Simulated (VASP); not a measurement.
The system is CsI.

```xyz
2
Lattice="0.0000 3.9051 3.9051 3.9051 0.0000 3.9051 3.9051 3.9051 0.0000" Properties=species:S:1:pos:R:3 pbc="T T T"
Cs    0.0000    0.0000    0.0000
I     3.9051    3.9051    3.9051
```

The cell comes from a database or a generator and needn't be the stable form of this composition.

```yaml
Program: VASP 6.6.1
Task: relaxation of cell and atoms
Functional: LDA
Potentials_or_basis: VASP PAW LDA potentials, release 64 (Cs_sv, I)
Cutoff: 600 eV
k_mesh: 6 × 6 × 6
Occupations: gaussian, width 0.02 eV
Spin: no spin polarisation
```

At the start: pressure -1.2 GPa; volume 59.55 Å³/atom.

How do energy, volume and symmetry change on relaxing?

Over 5 steps the energy falls by 33.6 meV/atom and the volume is 52.12 Å³/atom (-12.5 %); space group Fm-3m (No. 225, to 0.05 Å).

Step by step:
| step | energy change (eV) | largest force (eV/Å) | pressure (GPa) | volume (Å³) |
| --- | --- | --- | --- | --- |
| 1 | 0.0000 | 0.0000 | -1.25 | 119.10 |
| 2 | -0.0495 | 0.0000 | -0.73 | 111.29 |
| 3 | -0.0667 | 0.0000 | -0.15 | 105.38 |
| 4 | -0.0673 | 0.0000 | 0.02 | 103.95 |
| 5 | -0.0673 | 0.0000 | -0.01 | 104.24 |

Final structure:
```cif
data_structure
_symmetry_space_group_name_H-M 'P 1'
_symmetry_Int_Tables_number 1
_cell_length_a 5.2827
_cell_length_b 5.2827
_cell_length_c 5.2827
_cell_angle_alpha 60.000
_cell_angle_beta 60.000
_cell_angle_gamma 60.000
_cell_volume 104.24
loop_
_atom_site_label
_atom_site_type_symbol
_atom_site_fract_x
_atom_site_fract_y
_atom_site_fract_z
_atom_site_occupancy
Cs1 Cs 0.00000 0.00000 0.00000 1
I1 I 0.50000 0.50000 0.50000 1
```

The LDA cell relaxation behind this (2 atoms in its input) took 74 s of wall time on one MPI rank of Intel Xeon 6975P-C (Granite Rapids). The command was `mpirun -np 1 vasp_std > vasp.out`. The host was shared with other jobs, which can slow a run.
